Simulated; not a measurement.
# ZnS (F-43m): volume and gaps against pressure

```
Zn S
1.0
     2.69452    2.69452    0.00000
    -2.69452    2.69452    0.00000
     0.00000    2.69452    2.69452
Zn S
1 1
Direct
  0.75000 0.25000 0.50000
  0.00000 0.00000 0.00000
```

This is the zero-pressure cell under r²SCAN. Cell and atoms are relaxed by PAW (default files of the program, cutoff 500 eV, stress met within about 0.05 GPa) at each pressure, in this structure whether or not another phase would take over; P is the pressure reached, less that of this cell. Levels come from r²SCAN, PAW on the program's default frozen-core files (fitted under PBE), scalar-relativistic; k mesh 8×8×8, fixed occupations, cutoff 500 eV. Conduction levels are in eV over the valence top (at Γ), at fixed fractional wave vectors. Zone-centre phonons come from finite displacements by PAW, without the LO-TO term.

```
P (GPa)    V/V₀      Γ      X      L  T2 TO (cm⁻¹)
  -1.96  1.0267  2.582  3.763  3.770         260.6
   0.00  1.0000  2.703  3.705  3.824         273.3
   2.02       ?      ?      ?      ?             ?
   3.99  0.9551  2.917  3.598  3.911         296.0
   6.97  0.9275  3.057  3.524  3.964         311.1
   9.98  0.9033  3.183  3.455  4.009         325.0
  15.00  0.8689  3.372  3.349  4.072         346.0
```

Q: Fit the third-order Birch-Murnaghan equation to the rows shown.

A: With f = [(V₀/V)^(2/3) − 1]/2, the normalised pressure F = P/[3f(1 + 2f)^(5/2)] is 78.2 GPa at f = -0.0087, 79.3 GPa at f = 0.0155, 79.7 GPa at f = 0.0257, 80.1 GPa at f = 0.0351, 80.6 GPa at f = 0.0491. The line F = B₀[1 + (3/2)(B′ − 4)f] gives B₀ = 78.6 GPa and B′ = 4.3.

Q: What are the volume deformation potentials and pressure coefficients of these levels at zero pressure?

A: 

```csv
level,dE/dlnV (eV),dE/dP = −(dE/dlnV)/B₀ (meV/GPa),mean slope up to 4.0 GPa (meV/GPa)
Γ,-4.61,58.7,53.6
X,2.25,-28.6,-27.0
L,-1.98,25.2,22.0
```

dE/dlnV is the slope of a cubic fit in ln V at V₀. The last column is read from two rows and shows how the slope bends with pressure.

Q: What mode Grüneisen parameters follow?

A: γ = −d ln ω/d ln V at V₀ from a quadratic fit in ln V: T2 1.78.

Q: What belongs in the row at 2.02 GPa?

A: The fits give V/V₀ = 0.9759 and Γ = 2.817 eV. Computed: V/V₀ = 0.9759, Γ = 2.816, X = 3.649, L = 3.871, T2 TO (cm⁻¹) = 285.2.

Q: Where does the lowest conduction level change its place?

A: From Γ to X near 14.6 GPa, by linear interpolation between the computed rows. Errors in the spacing of the valleys shift these pressures.

Keep in mind: no other phase was computed; many crystals of this kind change structure within this range, and rows or crossings beyond such a change describe a metastable lattice; frozen-core PAW files fitted under PBE, their cores solved anew for the functional of the run; semilocal gaps are low, and the spacing of valleys can be off by tenths of an eV; levels are read at fixed fractional k, so an edge that moves off these points is missed.

Time and hardware: 20 timed runs behind this needed 5.1 to 31 s of wall time each (median 18 s), on one thread of Arm Neoverse V1. For example: r2SCAN relaxation (7 runs, 2 atoms), 14 to 27 s each; r2SCAN phonon run (7 runs), 23 to 31 s each. Launch command: `dft run input.yaml --threads 1 --pin off --max-ram 3072MiB --backend cpu --events-out ev --progress --plain --runs-dir out`. This isn't a like-for-like benchmark. The hosts were shared, so the times are rough. The program was a development build.
